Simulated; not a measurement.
SnAs: the effect of exact exchange

SnAs:

```xyz
2
Lattice="0.0000 2.8405 2.8405 2.8405 0.0000 2.8405 2.8405 2.8405 0.0000" Properties=species:S:1:pos:R:3 pbc="T T T"
Sn    0.0000    0.0000    0.0000
As    2.8405    2.8405    2.8405
```

Alike in all runs:

```yaml
Program: an electronic-structure code
Task: single point
Functional: HSE06 form with a typed share of exact exchange
Potentials_or_basis: built-in PAW
Cutoff: "420 eV (not typed: the program's choice for these potentials)"
k_mesh: 4 × 4 × 4
Occupations: fermi-dirac, width 0.05 eV
Spin: no spin polarisation
```

```tsv
exact exchange	pressure (GPa)
0.05	3.8
0.1	3.2
0.15	2.7
0.2	2.2
0.25	1.6
0.3	1.1
0.4	?
0.5	-0.9
```

Task: What does the run with exact exchange 0.4 give?

Result: Pressure 0.1 GPa.

Worked out: A straight line through the other rows of the pressure, of slope -10.4 GPa per unit of exact exchange, gives 0.1 GPa, against the run's 0.1.

Caveats: all runs use coarse meshes; the PAW data sets come from PBE, with cores solved anew for the run's functional, which leaves a small shift of forces and pressure; the thresholds are loose for stress.

Timing: 8 timed runs behind this (inputs of 2 atoms) needed 7.2 to 8.2 s of wall time each (median 8 s), on 2 threads of Arm Neoverse V2 or Intel Xeon 6975P-C (Granite Rapids). The hosts were shared, and the program was a development build.
